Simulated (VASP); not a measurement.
Crystal: Sn4Pd.

```
Sn Pd
1.0
     3.21188   -5.73692    0.00000
     3.21188    5.73692    0.00000
     0.00000    0.00000    6.38553
Sn Pd
8 2
Direct
  0.95759 0.70502 0.83011
  0.04241 0.29498 0.83011
  0.70502 0.95759 0.16989
  0.29498 0.04241 0.16989
  0.54241 0.79498 0.66989
  0.45759 0.20502 0.66989
  0.79498 0.54241 0.33011
  0.20502 0.45759 0.33011
  0.50000 0.50000 0.00000
  0.00000 0.00000 0.50000
```

Base run:

* Program: VASP 6.6.1
* Functional: PBEsol
* Potentials or basis: VASP PAW PBE potentials, release 64 (Sn_d, Pd)
* Cutoff: 520 eV
* k mesh: 8 × 8 × 6
* Occupations: methfessel-paxton, width 0.1 eV
* Spin: no spin polarisation

Its results: pressure 0.0 GPa; largest force 0.004 eV/Å.

After a change of settings the same cell gave: pressure 1.9 GPa; largest force 0.080 eV/Å. Which change was it?
A. functional from PBEsol to LDA; potentials or basis from VASP PAW PBE potentials, release 64 (Sn_d, Pd) to VASP PAW LDA potentials, release 64 (Sn_d, Pd)
B. functional from PBEsol to r2SCAN; further incar settings from ALGO = Fast; EDIFF = 1e-06; NBANDS = 77 to ALGO = Normal; EDIFF = 1e-06; NBANDS = 77
C. spin from no spin polarisation to spin-orbit coupling, no magnetisation; further incar settings from ALGO = Fast; EDIFF = 1e-06; NBANDS = 77 to ALGO = Fast; EDIFF = 1e-06; NBANDS = 152

B.

Caveats: the PAW data sets were made with another functional, which shifts forces and pressure a little.

Wall time of the runs with 10 atoms in the input: LDA band structure, 17 min; PBEsol band structure, 19 min; r2SCAN band structure, 59 min; PBEsol band structure with spin-orbit coupling, 81 min. They ran on 4 MPI ranks of AMD EPYC 9R14 (Zen 4). Launch command of the longest: `mpirun -np 4 vasp_ncl > vasp.out`. The times give a sense of scale, and aren't a controlled comparison. The hosts were shared with other jobs.
